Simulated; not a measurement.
# Field gradients against strain in TlI

```
CELL_PARAMETERS angstrom
4.19800 0.00000 0.00000
0.00000 4.19800 0.00000
0.00000 0.00000 4.19800
ATOMIC_POSITIONS crystal
Tl 0.00000 0.00000 0.00000
I 0.50000 0.50000 0.50000
```

Atom numbers follow the list: Tl1, I2.

The conventional cell has a = 4.198 Å, b = 4.198 Å, c = 4.198 Å, α = 90.00°, β = 90.00°, γ = 90.00°. Tl (atom 1) has 8 I at 3.64 Å as nearest neighbours. I (atom 2) has 8 Tl at 3.64 Å as nearest neighbours.

The cell is COD entry 9008795, as deposited and not checked against the literature; nothing was relaxed.

Level of theory: DFT, LDA, all-electron PAW with datasets made for the crystal, scalar-relativistic.

Settings: a Γ-centred 6×6×6 k mesh, Fermi–Dirac smearing of 0.03 eV, cutoff 240 eV (chosen by the program for this cell), no spin polarisation.

The strain is applied along the Cartesian axes of the cell as listed (the other components stay zero). Fractional coordinates are held (clamped ions).

The columns are Cartesian components of the electric field gradient at the nuclei, in 10²¹ V/m².

No spin–orbit coupling: at heavy atoms the gradients can be off by tens of per cent for that reason.

Only quantities that a quadratic follows smoothly over the whole series are listed; rougher ones are left out.

```csv
εzz,Vzz at Tl1,Vzz at I2
-0.0200,0.43,-2.11
0.0000,0.00,0.00
0.0100,-0.21,1.00
0.0200,-0.41,1.98
```

(1) Fit the series and give the gradient–strain slopes.

(2) One run, at εzz = -0.0100, is withheld. Predict its row.

## Answers

(1) Least-squares fits y = p0 + p1 x + p2 x² to the rows give Vzz at Tl1: p1 = -21, p2 = 27; Vzz at I2: p1 = 102, p2 = -160. The slopes p1 are in 10²¹ V/m² per unit strain, for clamped ions.

(2) The fits give 0.21, -1.04; the run gave 0.21, -1.04.

Time and hardware: 5 timed runs behind this (inputs of 2 atoms) needed 6.2 to 10 s of wall time each (median 6.4 s), on one thread of Arm Neoverse V2. Launch command: `dft run input.yaml --threads 1 --pin off --max-ram 3072MiB --backend cpu --events-out ev --progress --plain --runs-dir out`. The hosts were shared with other jobs. The program was a development build.
